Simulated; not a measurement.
The system is BiO.

```
Bi O
1.0
     1.99990    1.15464    3.12233
    -1.99990    1.15464    3.12233
     0.00000   -2.30928    3.12233
Bi O
1 1
Direct
  0.00727 0.00727 0.00727
  0.26773 0.26773 0.26773
```

The cell comes from a database or a generator and needn't be the stable form of this composition.

Base run:

```yaml
Program: an electronic-structure code
Functional: r2SCAN
Potentials_or_basis: all-electron LAPW, scalar-relativistic
Cutoff: 295 eV (chosen from the basis error)
Basis_error_allowed: 0.001 eV/atom
k_mesh: 8 × 8 × 8
Occupations: fermi-dirac, width 0.05 eV
Spin: no spin polarisation
```

Its results: band gap on the k mesh none (metal or under the smearing width); pressure -2.0 GPa; largest force 0.023 eV/Å.

**Question.** The run is repeated on the same cell with these changes: functional from r2SCAN to PBEsol. What comes out?

**Answer.** Band gap on the k mesh none (metal or under the smearing width); pressure -2.9 GPa; largest force 0.035 eV/Å.

Caveats: spin-orbit coupling is left out, which moves the levels of the heavy elements; an odd number of electrons without spin polarisation forces a metal; a magnetic or distorted state may lie lower.

Wall times with 2 atoms in the input: PBEsol band structure, 45 s; r2SCAN band structure, 52 s. They ran on one thread of Arm Neoverse V2. Each time covers all that its run computed. The hosts were shared, so the times are rough. The program was a development build.
